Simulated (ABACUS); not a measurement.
# Ac (Fm-3m) in ABACUS: convergence with k mesh

Aim: find how far k mesh must go before the results for Ac settle, at PBEsol. This setting moves, with any that are tied to it; all else stays.

All numbers are computed with ABACUS 3.10.1; they aren't measurements. Logs are shortened: lines on timing, memory, paths and dates and some standing lists are left out, and cuts for length are marked.

## 1. Starting point

The structure is cubic, space group Fm-3m (No. 225). The conventional cell has a = 5.311 Å, b = 5.311 Å, c = 5.311 Å, α = 90.00°, β = 90.00°, γ = 90.00°. Around Ac (site symmetry m-3m) lie 12 Ac at 3.76 Å.

## 2. With k mesh 1 × 1 × 1

File INPUT:

```
INPUT_PARAMETERS
suffix              Ac
calculation         scf
basis_type          lcao
pseudo_dir          ./
orbital_dir         ./
symmetry            1
dft_functional      pbesol
ecutwfc             100
pseudo_rcut         10
nspin               1
nbands              15
ks_solver           genelpa
smearing_method     gauss
smearing_sigma      0.00734986
scf_thr             1e-07
scf_nmax            100
mixing_type         broyden
mixing_beta         0.7
cal_force           1
cal_stress          1
out_mul             1
```

File STRU:

```
ATOMIC_SPECIES
Ac 227.0277 Ac.upf

NUMERICAL_ORBITAL
Ac_confined-atom_8au_3s2p3d1f.orb

LATTICE_CONSTANT
1.8897261246

LATTICE_VECTORS
0.0000000000 2.6555000000 2.6555000000
2.6555000000 0.0000000000 2.6555000000
2.6555000000 2.6555000000 0.0000000000

ATOMIC_POSITIONS
Direct

Ac
0.0
1
0.0000000000 0.0000000000 0.0000000000 1 1 1
```

File KPT:

```
K_POINTS
0
Gamma
1 1 1 0 0 0
```

Potentials or basis: PseudoDojo NC SR 0.4.1 PBE standard, unnamed-code NC actinides, DZP LCAO (the cutoffs set its grid).

Started as:

```sh
OMP_NUM_THREADS=1 mpirun -np 4 abacus > log
```

Wall time 3.4 s (4 MPI ranks of Intel Xeon 6975P-C (Granite Rapids), shared host); peak memory 0.36 GiB.

Results:

```
Free energy            : -4220.4969 eV
Pressure               : 79.3 GPa
Band gap on the k mesh : none (metal or under the smearing width)
```

## 3. With k mesh 2 × 2 × 2

INPUT is that of step 2.

STRU is that of step 2.

File KPT:

```
K_POINTS
0
Gamma
2 2 2 0 0 0
```

Potentials or basis: PseudoDojo NC SR 0.4.1 PBE standard, unnamed-code NC actinides, DZP LCAO (the cutoffs set its grid).

Started as:

```sh
OMP_NUM_THREADS=1 mpirun -np 4 abacus > log
```

Wall time 3.9 s (4 MPI ranks of Intel Xeon 6975P-C (Granite Rapids), shared host); peak memory 0.4 GiB.

Results:

```
Free energy            : -4225.2067 eV
Pressure               : -7.5 GPa
Band gap on the k mesh : none (metal or under the smearing width)
```

## 4. With k mesh 3 × 3 × 3

INPUT is that of step 3.

STRU is that of step 3.

File KPT:

```
K_POINTS
0
Gamma
3 3 3 0 0 0
```

Started as:

```sh
OMP_NUM_THREADS=1 mpirun -np 4 abacus > log
```

It took 4.3 s on 4 MPI ranks of Intel Xeon 6975P-C (Granite Rapids), shared host; peak memory 0.4 GiB.

What came out:

```
Free energy            : -4223.2068 eV
Pressure               : 0.8 GPa
Band gap on the k mesh : none (metal or under the smearing width)
```

## 5. With k mesh 4 × 4 × 4

INPUT is that of step 4.

STRU is that of step 4.

File KPT:

```
K_POINTS
0
Gamma
4 4 4 0 0 0
```

Started as:

```sh
OMP_NUM_THREADS=1 mpirun -np 4 abacus > log
```

Wall time 3.1 s (4 MPI ranks of Intel Xeon 6975P-C (Granite Rapids), shared host); peak memory 0.4 GiB.

What came out:

| Item | Value |
| --- | --- |
| Free energy | -4222.7676 eV |
| Pressure | 5.0 GPa |
| Band gap on the k mesh | none (metal or under the smearing width) |

## 6. With k mesh 6 × 6 × 6

INPUT is that of step 5.

STRU is that of step 5.

File KPT:

```
K_POINTS
0
Gamma
6 6 6 0 0 0
```

Potentials or basis: PseudoDojo NC SR 0.4.1 PBE standard, unnamed-code NC actinides, DZP LCAO (the cutoffs set its grid).

Started as:

```sh
OMP_NUM_THREADS=1 mpirun -np 4 abacus > log
```

Run time: 3.2 s. Hardware: 4 MPI ranks of Intel Xeon 6975P-C (Granite Rapids), shared host; peak memory 0.36 GiB.

Results (log left out):

```
Free energy            : -4222.9007 eV
Pressure               : 5.5 GPa
Band gap on the k mesh : none (metal or under the smearing width)
```

## 7. With k mesh 7 × 7 × 7

INPUT is that of step 6.

STRU is that of step 6.

File KPT:

```
K_POINTS
0
Gamma
7 7 7 0 0 0
```

Started as:

```sh
OMP_NUM_THREADS=1 mpirun -np 4 abacus > log
```

Run time: 2.7 s. Hardware: 4 MPI ranks of Intel Xeon 6975P-C (Granite Rapids), shared host; peak memory 0.4 GiB.

The run converged. Its results:

- Free energy: -4222.9441 eV
- Pressure: 4.0 GPa
- Band gap on the k mesh: none (metal or under the smearing width)

## 8. With k mesh 8 × 8 × 8

INPUT is that of step 7.

STRU is that of step 7.

File KPT:

```
K_POINTS
0
Gamma
8 8 8 0 0 0
```

Started as:

```sh
OMP_NUM_THREADS=1 mpirun -np 4 abacus > log
```

It took 2.8 s on 4 MPI ranks of Intel Xeon 6975P-C (Granite Rapids), shared host; peak memory 0.4 GiB.

It converged, with:

```yaml
Free_energy: -4222.9017 eV
Pressure: 4.3 GPa
Band_gap_on_the_k_mesh: none (metal or under the smearing width)
```

## 9. With k mesh 10 × 10 × 10

INPUT is that of step 8.

STRU is that of step 8.

File KPT:

```
K_POINTS
0
Gamma
10 10 10 0 0 0
```

Potentials or basis: PseudoDojo NC SR 0.4.1 PBE standard, unnamed-code NC actinides, DZP LCAO (the cutoffs set its grid).

Started as:

```sh
OMP_NUM_THREADS=1 mpirun -np 4 abacus > log
```

Wall time 3 s (4 MPI ranks of Intel Xeon 6975P-C (Granite Rapids), shared host); peak memory 0.4 GiB.

Results (log left out):

| Property | Result |
| --- | --- |
| Free energy | -4222.8907 eV |
| Pressure | 4.8 GPa |
| Band gap on the k mesh | none (metal or under the smearing width) |

## 10. With k mesh 12 × 12 × 12

INPUT is that of step 9.

STRU is that of step 9.

File KPT:

```
K_POINTS
0
Gamma
12 12 12 0 0 0
```

Potentials or basis: PseudoDojo NC SR 0.4.1 PBE standard, unnamed-code NC actinides, DZP LCAO (the cutoffs set its grid).

Started as:

```sh
OMP_NUM_THREADS=1 mpirun -np 4 abacus > log
```

running log:

```text
[... set-up lines left out ...]
 LCAO ALGORITHM --------------- ION=   1  ELEC=   1--------------------------------

 Density error is 0.0112767055333
----------------------------------------------------------
     Energy           Rydberg                 eV
----------------------------------------------------------
 E_KohnSham     -310.3769629864      -4222.8952245507
 E_Harris       -311.2781450938      -4235.1564361458
 E_Fermi        1.1784483612         16.0336125112
----------------------------------------------------------
[... 56 lines left out ...]
 LCAO ALGORITHM --------------- ION=   1  ELEC=   7--------------------------------

 Density error is 5.12771998948e-09
----------------------------------------------------------
     Energy           Rydberg                 eV
----------------------------------------------------------
 E_KohnSham     -310.3773931840      -4222.9010776890
 E_KS(sigma->0) -310.3771270199      -4222.8974563408
 E_Harris       -310.3773932270      -4222.9010782738
 E_band         -41.7662107701       -568.2584503429
 E_one_elec     -144.2021610287      -1961.9710539044
 E_Hartree      68.5974703213        933.3164647553
 E_xc           -33.3117680713       -453.2298562243
 E_Ewald        -201.4604020771      -2741.0093896193
 E_entropy(-TS) -0.0005323282        -0.0072426963
 E_descf        0.0000000000         0.0000000000
 E_exx          0.0000000000         0.0000000000
 E_Fermi        1.1745172533         15.9801270437
----------------------------------------------------------

 charge density convergence is achieved
 final etot is -4222.9010777 eV
 EFERMI = 15.980127044 eV

 STATE ENERGY(eV) AND OCCUPATIONS    NSPIN == 1
 1/72 kpoint (Cartesian) = 0.0000 0.0000 0.0000 (1074 pws)
       1       -58.0239     0.00115741
       2       -58.0239     0.00115741
       3       -58.0178     0.00115741
       4       -58.0178     0.00115741
       5       -58.0178     0.00115741
       6       -19.2283     0.00115741
       7        1.93532     0.00115741
       8        1.93532     0.00115741
       9        1.93532     0.00115741
      10        11.6908     0.00115741
      11        17.6442        0.00000
      12        17.6442        0.00000
      13        17.6442        0.00000
      14        18.9678        0.00000
      15        20.3481        0.00000
[... 69 lines left out ...]
 6/72 kpoint (Cartesian) = 0.078454 0.078454 0.078454 (1061 pws)
       1       -58.0238     0.00925926
       2       -58.0238     0.00925926
       3       -58.0175     0.00925926
       4       -58.0172     0.00925926
       5       -58.0172     0.00925926
       6       -19.0398     0.00925926
       7      -0.134629     0.00925926
       8        1.66982     0.00925926
       9        1.66982     0.00925926
      10        13.6013     0.00925926
      11        17.4249        0.00000
      12        17.4249        0.00000
      13        18.6124        0.00000
      14        19.3472        0.00000
      15        20.3429        0.00000

[... levels at 66 further k points ...]

 correction force for each atom along direction 1 is 4.56104e-14
 correction force for each atom along direction 2 is 5.45059e-14
 correction force for each atom along direction 3 is -2.77611e-14
------------------------------------------------------------------------------------------
 TOTAL-FORCE (eV/Angstrom)
------------------------------------------------------------------------------------------
                       Ac1         0.0000000000         0.0000000000         0.0000000000
------------------------------------------------------------------------------------------

----------------------------------------------------------------
 TOTAL-STRESS (KBAR)
----------------------------------------------------------------
        46.1609359155         0.0000000000        -0.0000000000
        -0.0000000000        46.1609359155         0.0000000000
         0.0000000000        -0.0000000000        46.1609359155
----------------------------------------------------------------
 TOTAL-PRESSURE: 46.160936 KBAR

 --------------------------------------------
 !FINAL_ETOT_IS -4222.9010776889754197 eV
 --------------------------------------------
```

stdout:

```text
[... set-up lines left out ...]
 Self-consistent calculations for electrons
 ---------------------------------------------------------
 SPIN    KPOINTS         PROCESSORS  THREADS     NBASE
 1       72              4           4           31
 ---------------------------------------------------------
[... 20 lines left out ...]
 TOTAL-STRESS (KBAR)
----------------------------------------------------------------
        46.1609359155         0.0000000000        -0.0000000000
        -0.0000000000        46.1609359155         0.0000000000
         0.0000000000        -0.0000000000        46.1609359155
----------------------------------------------------------------
 TOTAL-PRESSURE: 46.160936 KBAR
```

mulliken.txt:

```text
 0
CALCULATE THE MULLIkEN ANALYSIS FOR EACH ATOM
 Total charge:	21
Decomposed Mulliken populations
0                             Zeta of Ac              Spin 1
s                                      0              2.0078
[... 32 lines left out ...]
SUM OVER M+Zeta                                      12.1181

fz^3                                   0              0.0241
fxz^2                                  0              0.0088
fyz^2                                  0              0.0131
fzx^2-zy^2                             0              0.0029
fxyz                                   0              0.0261
fx^3-3*xy^2                            0              0.0090
f3yx^2-y^3                             0              0.0172
SUM OVER M                                            0.1012
SUM OVER M+Zeta                                       0.1012

SUM OVER M+Zeta+L                                    21.0000

Total Charge on atom:                 Ac             21.0000
```

Run time: 3.2 s. Hardware: 4 MPI ranks of Intel Xeon 6975P-C (Granite Rapids), shared host; peak memory 0.4 GiB.

What came out:

```
Free energy            : -4222.9011 eV
Pressure               : 4.6 GPa
Band gap on the k mesh : none (metal or under the smearing width)
```

## 11. The series at a glance

| k mesh | energy less the tightest run, at zero smearing (meV/atom) | pressure (GPa) | SCF cycles | CPU time (s) |
| --- | --- | --- | --- | --- |
| 1 × 1 × 1 | 2453.60 | 79.27 | 7 | 13 |
| 2 × 2 × 2 | -2294.73 | -7.49 | 7 | 15 |
| 3 × 3 × 3 | -297.38 | 0.83 | 7 | 17 |
| 4 × 4 × 4 | 132.19 | 4.98 | 7 | 12 |
| 6 × 6 × 6 | -0.01 | 5.50 | 7 | 12 |
| 7 × 7 × 7 | -44.71 | 4.04 | 7 | 10 |
| 8 × 8 × 8 | 1.56 | 4.29 | 7 | 11 |
| 10 × 10 × 10 | 10.73 | 4.82 | 7 | 11 |
| 12 × 12 × 12 | 0.00 | 4.62 | 7 | 13 |

Not settled before the last step: the energy (to 1 meV/atom), the pressure (to 0.1 GPa). Meshes of other sizes hit other points, so gaps and Fermi surfaces needn't settle smoothly. The tightest run that finished is the yardstick and may itself not be fully converged.

Caveats: the atomic orbitals were generated for these runs and aren't a published set; the potentials were made for another functional, which shifts forces and pressure; spin-orbit coupling is left out, which moves the levels of the heavy elements; the basis of atomic orbitals isn't converged, which shifts pressures, moduli and gaps.
